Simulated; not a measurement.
## Sn2Ir: strain energy, fitted

Sn2Ir, Fm-3m, a = 6.347 Å. The structure is a COD entry; whether it is the stable form wasn't checked. The program: PBEsol, PAW, 420 eV, Γ-centred 8×8×6 mesh on 6 atoms, Gaussian smearing 0.10 eV; no spin polarisation. Series: strain along c alone, the other axes held, atoms fixed by symmetry; x is the strain in per cent. The axes a, b, c are those of the computed cell (4.488, 4.488, 6.347 Å), along [1 1 0], [-1 1 0], [0 0 1] of the cell named above. y is the free energy over the unstrained cell, V0 = 21.312 Å³/atom.

| x (%) | y (meV/atom) |
| --- | --- |
| -4.5 | 25.44 |
| -3.0 | 10.71 |
| -1.5 | ? |
| 0.0 | 0.00 |
| 1.5 | 2.62 |
| 3.0 | 9.83 |
| 4.5 | 21.44 |

**Question.** Fit y = c2 x² + c3 x³ to the other rows, turn c2 into a modulus, and predict the missing energy.

**Answer.** Least squares on the rows shown. y = 1.1550 x² − 0.021474 x³. In eV per unit strain² c2 is 11.55; this is C33 with relaxed ions (E = ½ C33 V0 ε²): 2 × 11.55 × 160.2 / (21.312) = 174 GPa. The unstrained cell keeps some stress along the strain, worth a slope of 0.13 meV/atom per %, which the form leaves out. At x = -1.5 the fit asked for gives 2.67 meV/atom. The run gave 2.45 meV/atom, so the fit is 0.22 meV/atom too high, within twice the rms miss on the fitted rows (0.13 meV/atom).

Spin–orbit coupling is left out, which can shift energies with elements as heavy as these.

Timing: 7 of the runs behind this (PBEsol single point; inputs of 6 atoms) took 25 to 58 s of wall time each (median 26 s), on one thread of Arm Neoverse N1 (where recorded). Launch command of the longest: `dft run input.yaml --threads 1 --pin off --max-ram 1331MiB --backend cpu --events-out ev --progress --plain --runs-dir out`. Some hosts were shared, so the times are rough. The program was a development build.
